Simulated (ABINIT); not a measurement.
## Li3ClO: single point with LDA

Li3ClO:

```
Cl O Li
1.0
     3.90834    0.00000    0.00000
     0.00000    3.90834    0.00000
     0.00000    0.00000    3.90834
Cl O Li
1 1 3
Direct
  0.00000 0.00000 0.00000
  0.50000 0.50000 0.50000
  0.50000 0.50000 0.00000
  0.50000 0.00000 0.50000
  0.00000 0.50000 0.50000
```

The cell comes from a database or a generator and needn't be the stable form of this composition.

* Program: ABINIT 10.8.3 (patched build)
* Task: single point
* Functional: LDA
* Potentials or basis: PseudoDojo NC SR LDA v0.4.1 standard
* Cutoff: 952 eV
* k mesh: 5 × 5 × 5
* Occupations: fermi-dirac, width 0.05 eV
* Spin: no spin polarisation

| Quantity | Value |
| --- | --- |
| Band gap on the k mesh | 4.64 eV, indirect (least direct gap 4.92 eV) |
| Valence electrons inside the program's atomic spheres | Cl 5.08; O 6.17; Li 2.32 |

Levels at points of the mesh, in eV from the valence-band top:
```csv
k point,band 9,band 10,band 11,band 12,band 13,band 14
"(0.00, 0.00, 0.00)",-0.46,-0.46,-0.46,4.64,6.92,6.92
```

Run time: 23 s on 1 thread of Arm Neoverse V1 (shared host), peak memory 0.07 GiB.

Caveat: an odd mesh through Γ misses points on the zone boundary, where band edges often lie.
